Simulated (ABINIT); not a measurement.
The system is Li2O.

```
CELL_PARAMETERS angstrom
0.00000 2.32685 2.32685
2.32685 0.00000 2.32685
2.32685 2.32685 0.00000
ATOMIC_POSITIONS crystal
O 0.00000 0.00000 0.00000
Li 0.25000 0.25000 0.25000
Li 0.75000 0.75000 0.75000
```

The cell comes from a database or a generator and needn't be the stable form of this composition.

| Quantity | Value |
| --- | --- |
| Program | ABINIT 10.8.3 (patched build) |
| Task | single point |
| Functional | PBE |
| Potentials or basis | JTH PAW PBE v2.0 |
| Cutoff | 626 eV |
| k mesh | 10 × 10 × 10 |
| Occupations | fermi-dirac, width 0.05 eV |
| Spin | no spin polarisation |

On this cell: pressure -1.7 GPa; largest force zero by symmetry; band gap on the k mesh 4.93 eV, indirect (least direct gap 5.08 eV).

The same run follows on a disturbed copy (atoms moved at random, drawn with an rms of 0.05 Å):

```
O Li
1.0
     0.00000    2.32685    2.32685
     2.32685    0.00000    2.32685
     2.32685    2.32685    0.00000
O Li
1 2
Direct
  0.98517 0.00708 0.01581
  0.25708 0.23474 0.27505
  0.75130 0.73998 0.75352
```

Question: What changes?

Answer: The energy moves by +6.2 meV/atom; pressure -1.4 GPa; largest force 0.309 eV/Å; band gap on the k mesh 4.86 eV, indirect (least direct gap 5.01 eV).

Forces on the atoms (eV/Å):
```
O   -0.232  0.192  0.009
Li  -0.010 -0.308 -0.021
Li   0.242  0.116  0.012
```

Stress tensor (GPa, compression positive):
```
-1.44 -0.22  0.04
-0.22 -1.30  0.02
 0.04  0.02 -1.41
```

A k mesh can miss the band edges.

Of two timed runs behind this (PBE single point; inputs of 3 atoms), the shorter took 18 s of wall time and the longer 2.6 min, on one thread of Arm Neoverse V1. Launch command: `abinit run.abi > log 2>&1`. The hosts were shared, so the times are rough.
